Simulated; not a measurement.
SbAs under changes of volume

One of the cells (25.347 Å³/atom); the others are scaled copies at fixed shape and fractional positions:

```
Sb As
1.0
     2.01275    1.16206    3.61233
    -2.01275    1.16206    3.61233
     0.00000   -2.32412    3.61233
Sb As
1 1
Direct
  0.50000 0.50000 0.50000
  0.00000 0.00000 0.00000
```

Measurements of this composition are mostly on another form, of space group No. 160.

```yaml
Program: an electronic-structure code
Functional: PBE
Potentials_or_basis: all-electron LAPW, scalar-relativistic
Cutoff: 223 eV (chosen from the basis error)
Basis_error_allowed: 0.0005 eV/atom
k_mesh: 8 × 8 × 8
Occupations: fermi-dirac, width 0.05 eV
Spin: no spin polarisation
```

```tsv
volume (Å³/atom)	energy over the lowest point (meV/atom)	pressure (GPa)
23.826	9.71	3.2
24.333	2.40	1.5
24.840	0.00	0.1
25.347	1.96	-1.2
25.854	?	?
26.361	17.04	-3.4
26.868	29.35	-4.3
```

What does the run at 25.854 Å³/atom give?

Energy over the lowest point 7.79 meV/atom; pressure -2.4 GPa.

Worked out: A Birch-Murnaghan fit of order 3 (a polynomial in V^(-2/3)) to the other rows has its minimum at 24.86 Å³/atom with B0 = V·E''(V) = 67 GPa and B' = 4.8 at fixed shape and positions, which overstates the stiffness. It gives 7.78 meV/atom at 25.854 Å³/atom, against the run's 7.79, and -dE/dV = -2.4 GPa, against -2.4.

Energies are extrapolated to zero smearing.

Time and hardware: 6 timed runs behind this (PBE single point; inputs of 2 atoms) needed 5.3 to 6.8 s of wall time each (median 6.5 s), on one thread of AMD EPYC 9R45 (Zen 5). Launch command: `dft run input.yaml --threads 1 --pin off --max-ram 2560MiB --backend cpu --events-out ev --progress --plain --runs-dir out`. The hosts were shared, so the times are rough. The program was a development build.
